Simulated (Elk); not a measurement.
# TiC (Fm-3m) in Elk: reference runs

Aim: a first look at TiC with PBEsol, on the cell as given and on a disturbed one, then over a range of volumes.

All numbers are computed with Elk 11.2.3 (patched build); they aren't measurements. Logs are shortened: lines on timing, memory, paths and dates and some standing lists are left out, and cuts for length are marked.

## Step 1: The structure

It takes space group Fm-3m (No. 225, cubic). Conventional cell: a = 4.331 Å, b = 4.331 Å, c = 4.331 Å, α = 90.00°, β = 90.00°, γ = 90.00°. Ti (site symmetry m-3m) is surrounded by 6 C at 2.17 Å. Around C (site symmetry m-3m) lie 6 Ti at 2.17 Å.

The cell is a database's computed one.

## Step 2: Single point, PBEsol

Contents of elk.in:

```
tasks
  0
  33
  43
  53

xctype
  22

rgkmax
  10.0

gmaxvr
  20.0

lmaxapw
  10

lmaxo
  8

nrmtscf
  1.5

nxlo
  2

lorbcnd
  .true.

nempty
  8

epspot
  1e-06

epsengy
  1e-05

maxscl
  120

stype
  3

swidth
  0.001837466

tforce
  .true.

plot3d
  0 0 0
  1 0 0
  0 1 0
  0 0 1
  16 16 16

tshift
  .false.

sppath
  './'

avec
  0.00000000000 4.09261547753 4.09261547753
  4.09261547753 0.00000000000 4.09261547753
  4.09261547753 4.09261547753 0.00000000000

atoms
  2
  'Ti.in'
  1
  0.0000000000 0.0000000000 0.0000000000   0.000 0.000 0.000
  'C.in'
  1
  0.5000000000 0.5000000000 0.5000000000   0.000 0.000 0.000

ngridk
  11 11 11
```

Contents of Ti.in:

```
 'Ti'                                       : spsymb
 'titanium'                                 : spname
  -22.0000                                  : spzn
   87256.20317                              : spmass
  0.426401E-06    2.1800    49.1981    500    : rminsp, rmt, rmaxsp, nrmt
   9                                        : nstsp
   1   0   1   2.00000  T                   : nsp, lsp, ksp, occsp, spcore
   2   0   1   2.00000  T
   2   1   1   2.00000  T
   2   1   2   4.00000  T
   3   0   1   2.00000  F
   3   1   1   2.00000  F
   3   1   2   4.00000  F
   3   2   2   2.00000  F
   4   0   1   2.00000  F
   1                                        : apword
    0.1500   0  F                           : apwe0, apwdm, apwve
   0                                        : nlx
   5                                        : nlorb
   0   2                                    : lorbl, lorbord
    0.1500   0  F                           : lorbe0, lorbdm, lorbve
    0.1500   1  F
   1   2                                    : lorbl, lorbord
    0.1500   0  F                           : lorbe0, lorbdm, lorbve
    0.1500   1  F
   2   2                                    : lorbl, lorbord
    0.1500   0  F                           : lorbe0, lorbdm, lorbve
    0.1500   1  F
   0   2                                    : lorbl, lorbord
    0.1500   0  F                           : lorbe0, lorbdm, lorbve
   -2.2872   0  T
   1   2                                    : lorbl, lorbord
    0.1500   0  F                           : lorbe0, lorbdm, lorbve
   -1.4164   0  T
```

Contents of C.in:

```
 'C'                                        : spsymb
 'carbon'                                   : spname
  -6.00000                                  : spzn
   21894.16674                              : spmass
  0.816497E-06    1.6400    39.9481    300    : rminsp, rmt, rmaxsp, nrmt
   4                                        : nstsp
   1   0   1   2.00000  T                   : nsp, lsp, ksp, occsp, spcore
   2   0   1   2.00000  F
   2   1   1   1.00000  F
   2   1   2   1.00000  F
   1                                        : apword
    0.1500   0  F                           : apwe0, apwdm, apwve
   0                                        : nlx
   3                                        : nlorb
   0   2                                    : lorbl, lorbord
    0.1500   0  F                           : lorbe0, lorbdm, lorbve
    0.1500   1  F
   1   2                                    : lorbl, lorbord
    0.1500   0  F                           : lorbe0, lorbdm, lorbve
    0.1500   1  F
   0   2                                    : lorbl, lorbord
    0.1500   0  F                           : lorbe0, lorbdm, lorbve
   -0.5012   0  T
```

Potentials or basis: APW+lo converged.

Command:

```console
OMP_NUM_THREADS=2 elk
```

INFO.OUT:

```text
┌─────────────────────────┐
│ Elk code version 11.2.3 │
└─────────────────────────┘

All units are atomic (Hartree, Bohr, etc.)

┌─────────────────────────────────────────────────┐
│ Ground-state run starting from atomic densities │
└─────────────────────────────────────────────────┘

Lattice vectors :
   0.000000000       4.092615478       4.092615478
   4.092615478       0.000000000       4.092615478
   4.092615478       4.092615478       0.000000000

Reciprocal lattice vectors :
 -0.7676246818      0.7676246818      0.7676246818
  0.7676246818     -0.7676246818      0.7676246818
  0.7676246818      0.7676246818     -0.7676246818

Unit cell volume      :    137.0985377
Brillouin zone volume :    1.809284166

Muffin-tin inner radius fraction :   0.1000000000E-01

Nuclei treated as point charges

Species : 1 (Ti)
 parameters loaded from : Ti.in
 name : titanium
 nuclear charge    :   -22.00000000
 electronic charge :    22.00000000
 atomic mass :    87256.20317
 muffin-tin radius :    2.180000000
 number of radial points in muffin-tin :    749
 inner part over the whole radius :   0.9851172306E-02
 number on inner part of muffin-tin    :    531
 approximate nuclear radius :   0.6805665174E-04
 number of mesh points to nuclear radius :    259
 atomic positions (lattice), magnetic fields (Cartesian) :
  1 :   0.00000000  0.00000000  0.00000000    0.00000000  0.00000000  0.00000000

Species : 2 (C)
 parameters loaded from : C.in
 name : carbon
 nuclear charge    :   -6.000000000
 electronic charge :    6.000000000
 atomic mass :    21894.16674
 muffin-tin radius :    1.640000000
 number of radial points in muffin-tin :    449
 inner part over the whole radius :   0.9767436569E-02
 number on inner part of muffin-tin    :    310
 approximate nuclear radius :   0.4747601631E-04
 number of mesh points to nuclear radius :    135
 atomic positions (lattice), magnetic fields (Cartesian) :
  1 :   0.50000000  0.50000000  0.50000000    0.00000000  0.00000000  0.00000000

Total number of atoms per unit cell :    2
Total muffin-tin volume :    61.87335734
 ratio of muffin-tin to unit cell volume :   0.4513057423

Spin treatment :
 spin-unpolarised

Number of Bravais lattice symmetries :   48
Number of crystal symmetries         :   48
Crystal has inversion symmetry
Real symmetric eigensolver will be used

k-point grid :     11    11    11
[... 89 lines left out ...]
 muffin-tins (core leakage)
  species : 1 (Ti)
   atom 1                    :    19.26806351     ( -0.7321766127E-06)
  species : 2 (C)
   atom 1                    :    5.558286077     (  0.1444756414E-04)
 total in muffin-tins        :    24.82634958
 total calculated charge     :    27.99991645
 total charge                :    28.00000000
 error                       :   0.8354598377E-04

┌─────────────────┐
│ Loop number : 2 │
└─────────────────┘

Energies :
 Fermi                       :     0.24991574376256
 sum of occupied eigenvalues :     -515.68924772063
 electron kinetic            :      895.73021416903
 core electron kinetic       :      823.82424231034
 Coulomb                     :     -1740.6872775473
 Coulomb potential           :     -1353.8596098293
 nuclear-nuclear             :     -163.20967452456
 electron-nuclear            :     -1805.2363470050
 Madelung                    :     -1063.7574726326
 xc potential                :     -57.559852060322
 exchange                    :     -44.988705712263
 correlation                 :     -1.3355207939281
 electron entropic           :    -0.44207652942451E-04
 total energy                :     -891.28133409208
[... 9 lines left out ...]
Charges :
 core                        :    12.00000000
 valence                     :    16.00000000
 interstitial                :    3.177805271
 muffin-tins (core leakage)
  species : 1 (Ti)
   atom 1                    :    19.28980463     ( -0.7321939552E-06)
  species : 2 (C)
   atom 1                    :    5.532390103     (  0.1447325364E-04)
 total in muffin-tins        :    24.82219473
 total calculated charge     :    27.99991798
 total charge                :    28.00000000
 error                       :   0.8202255196E-04

RMS change in Kohn-Sham potential (target) :    1.909339249     (  0.1000000000E-05)
Absolute change in total energy (target)   :   0.5881606543E-01 (  0.1000000000E-04)

[... 16 loops left out; their totals and residuals stand in TOTENERGY.OUT and RMSDVS.OUT ...]

┌──────────────────┐
│ Loop number : 19 │
└──────────────────┘

Energies :
 Fermi                       :     0.40519976535072
 sum of occupied eigenvalues :     -513.13708226678
 electron kinetic            :      898.64141818193
 core electron kinetic       :      823.73225735756
 Coulomb                     :     -1743.0527511917
 Coulomb potential           :     -1351.0350334387
 nuclear-nuclear             :     -163.20967452456
 electron-nuclear            :     -1812.8198894881
 Madelung                    :     -1067.5352344724
 xc potential                :     -60.743467010027
 exchange                    :     -45.127120347127
 correlation                 :     -1.3485332850340
 electron entropic           :    -0.88174565378773E-04
 total energy                :     -890.88707481652
[... 9 lines left out ...]
Charges :
 core                        :    12.00000000
 valence                     :    16.00000000
 interstitial                :    3.182844841
 muffin-tins (core leakage)
  species : 1 (Ti)
   atom 1                    :    20.00957108     ( -0.7325159821E-06)
  species : 2 (C)
   atom 1                    :    4.807584079     (  0.1474741546E-04)
 total in muffin-tins        :    24.81715516
 total calculated charge     :    27.99995895
 total charge                :    28.00000000
 error                       :   0.4105419798E-04

RMS change in Kohn-Sham potential (target) :   0.5907388763E-07 (  0.1000000000E-05)
Absolute change in total energy (target)   :   0.2156284495E-05 (  0.1000000000E-04)

Convergence targets achieved

┌──────────────────┐
│ Loop number : 20 │
└──────────────────┘

Energies :
 Fermi                       :     0.40519976543022
 sum of occupied eigenvalues :     -513.13708215638
 electron kinetic            :      898.64141816096
 core electron kinetic       :      823.73225736558
 Coulomb                     :     -1743.0527510557
 Coulomb potential           :     -1351.0350334618
 nuclear-nuclear             :     -163.20967452456
 electron-nuclear            :     -1812.8198891932
 Madelung                    :     -1067.5352343247
 xc potential                :     -60.743466855498
 exchange                    :     -45.127120340089
 correlation                 :     -1.3485332847002
 electron entropic           :    -0.88174562309690E-04
 total energy                :     -890.88707469406
[... 9 lines left out ...]
Charges :
 core                        :    12.00000000
 valence                     :    16.00000000
 interstitial                :    3.182844840
 muffin-tins (core leakage)
  species : 1 (Ti)
   atom 1                    :    20.00957106     ( -0.7325159874E-06)
  species : 2 (C)
   atom 1                    :    4.807584096     (  0.1474741604E-04)
 total in muffin-tins        :    24.81715516
 total calculated charge     :    27.99995895
 total charge                :    28.00000000
 error                       :   0.4105419924E-04

┌──────────────────────────────┐
│ Self-consistent loop stopped │
└──────────────────────────────┘

Wrote STATE.OUT

Warning : forces can be off the total's slope at a low rgkmax or by a GGA

Forces :
 species :    1 (Ti)
  atom :    1
   Hellmann-Feynman          :    -0.00000000   -0.00000000    0.00000000
   IBS                       :     0.00000000    0.00000000   -0.00000000
   total force               :    -0.00000000    0.00000000    0.00000000
   total magnitude           :     0.00000000
 species :    2 (C)
  atom :    1
   Hellmann-Feynman          :     0.00000000    0.00000000    0.00000000
   IBS                       :    -0.00000000   -0.00000000   -0.00000000
   total force               :     0.00000000   -0.00000000   -0.00000000
   total magnitude           :     0.00000000
```

Run time: 66 s. Hardware: 2 threads of Arm Neoverse V2, shared host; peak memory 0.14 GiB.

Results:

```yaml
Free_energy: -24242.2723 eV
Band_gap_on_the_k_mesh: none (metal or under the smearing width)
Density_of_states_at_the_Fermi_level: 0.26 states/eV per cell
```

Levels at points of the mesh, in eV from the Fermi level:
```tsv
k point	band 5	band 6	band 7	band 8	band 9	band 10	band 11	band 12
(0.00, 0.00, 0.00)	-12.43	0.61	0.61	0.61	1.64	1.64	1.64	1.68
```

## Step 3: Equation of state, PBEsol, 9.55 Å³/atom (volume scaled by 0.94)

elk.in, as its differences from that of step 2:

```diff
@@ -2,5 +2,2 @@
   0
-  33
-  43
-  53
 
@@ -51,12 +48,2 @@
 
-plot3d
-  0 0 0
-  1 0 0
-  0 1 0
-  0 0 1
-  16 16 16
-
-tshift
-  .false.
-
 sppath
@@ -65,5 +52,5 @@
 avec
-  0.00000000000 4.09261547753 4.09261547753
-  4.09261547753 0.00000000000 4.09261547753
-  4.09261547753 4.09261547753 0.00000000000
+  0.00000000000 4.00906927016 4.00906927016
+  4.00906927016 0.00000000000 4.00906927016
+  4.00906927016 4.00906927016 0.00000000000
```

Ti.in is that of step 2.

C.in is that of step 2.

Potentials or basis: APW+lo converged.

Command:

```console
OMP_NUM_THREADS=2 elk
```

It took 55 s on 2 threads of Arm Neoverse V2, shared host; peak memory 0.13 GiB.

Results (log left out):

```yaml
Free_energy: -24242.2623 eV
Band_gap_on_the_k_mesh: none (metal or under the smearing width)
Density_of_states_at_the_Fermi_level: 0.29 states/eV per cell
```

## Step 4: Equation of state, PBEsol, 9.75 Å³/atom (volume scaled by 0.96)

elk.in, as its differences from that of step 3:

```diff
@@ -52,5 +52,5 @@
 avec
-  0.00000000000 4.00906927016 4.00906927016
-  4.00906927016 0.00000000000 4.00906927016
-  4.00906927016 4.00906927016 0.00000000000
+  0.00000000000 4.03730308256 4.03730308256
+  4.03730308256 0.00000000000 4.03730308256
+  4.03730308256 4.03730308256 0.00000000000
```

Ti.in is that of step 3.

C.in is that of step 3.

Command:

```console
OMP_NUM_THREADS=2 elk
```

Run time: 56 s. Hardware: 2 threads of Arm Neoverse V2, shared host; peak memory 0.14 GiB.

It converged, with:

* Free energy: -24242.2801 eV
* Band gap on the k mesh: none (metal or under the smearing width)
* Density of states at the Fermi level: 0.28 states/eV per cell

[end of part 1 of 3]
